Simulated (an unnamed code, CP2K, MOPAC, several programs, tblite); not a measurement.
Many methods on one cell: CsPbF3 (R3c)

CsPbF3 (started from an entry of an open crystallographic database), relaxed with r2SCAN in the unnamed code, was computed with several methods. The symmetry is R3c (No. 161, trigonal); conventional cell a = 6.910 Å, c = 16.006 Å, 22.06 Å³ an atom. Cs is surrounded by 9 F at 3.07–3.60 Å; Pb is surrounded by 6 F at 2.33–2.57 Å; F is surrounded by 2 Pb at 2.33–2.57 Å and 3 Cs at 3.07–3.60 Å. (Simulation; spin polarisation is off.)

```
Cs Pb F
1.0
     3.45523    1.99488    5.33525
    -3.45523    1.99488    5.33525
     0.00000   -3.98975    5.33525
Cs Pb F
2 2 6
Cartesian
  0.0000 0.0000 3.8798
  0.0000 0.0000 11.8826
  0.0000 0.0000 15.8745
  0.0000 0.0000 7.8716
  0.4006 1.7563 9.3420
  -1.7213 -0.5312 9.3420
  1.3207 -1.2251 9.3420
  2.1346 0.7698 6.6744
  -0.4006 -2.2335 6.6744
  -1.7340 1.4637 6.6744
```

Gaps and times are for a single point on this cell; volume and bulk modulus come from each method's own relaxation or energy curve at fixed shape, which is too stiff where a cell has free coordinates or axes. Times are rough, from shared hosts (Arm Neoverse V1), and each method has its own mesh and cell size. A double dagger marks a value from a curve with shape and coordinates held. GFN1-xTB (tblite): levels, charges or heat of formation failed a check of plausibility, so no values are given. PM6 (MOPAC), PM7 (MOPAC), GFN1-xTB (tblite), GFN2-xTB (tblite) treat a cluster of cells at its zone centre, which samples few k points: where these miss a band edge, the gap comes out too large for that reason alone. Gaps from k meshes are read at a limited set of points (mesh, symmetry points, PBE's band edges), so each method's own least gap may be somewhat smaller. xTB and the PM methods were fitted mostly to molecules, and can miss a solid's gap by electronvolts. Minimal bases can be far off for gaps. d marks a direct gap, i an indirect one (no mark: not told apart), a dash a value that wasn't computed or didn't pass its checks.

| method | kind | gap (eV) | own volume (Å³/atom) | bulk modulus (GPa) | atoms computed | processor time |
| --- | --- | --- | --- | --- | --- | --- |
| GFN1-xTB (tblite) | tight binding | – | – | – | 120 | – |
| PM7 (MOPAC) | semi-empirical | 10.23 | – | – | 120 | – |
| light PBE (260 eV, its own mesh) | light plane-wave | 3.70 i | – | – | 10 | 5.4 s |
| PM6 (MOPAC) | semi-empirical | 5.98 | – | – | 120 | – |
| GFN2-xTB (tblite) | tight binding | 1.33 | – | – | 120 | – |
| PBE | semilocal | 3.67 i | 23.28 | 40‡ | 10 | 44 s |
| PBE/SZV (CP2K) | small basis | 3.13 i | 23.74‡ | 43‡ | 10 | – |
| r2SCAN | semilocal | 4.10 i | 22.06 | 47‡ | 10 | 100 s |
| PBE/DZVP (CP2K) | small basis | 3.66 i | 23.11‡ | 40‡ | 10 | – |

Against r2SCAN (4.10 eV) the nearest gap at the points sampled is that of light PBE (260 eV, its own mesh) (-0.40 eV) and the farthest that of PM7 (MOPAC) (+6.14 eV). r2SCAN is only a yardstick of convenience: semilocal gaps usually lie below measured ones, which GLLB-SC and hybrids aim to mend.

Volumes against r2SCAN's: PBE +5.5 %.

Runs without a result: GLLB-SC (GPAW) (single point).

Spin-orbit coupling is left out, which matters wherever the heavy atoms make up the band edges.
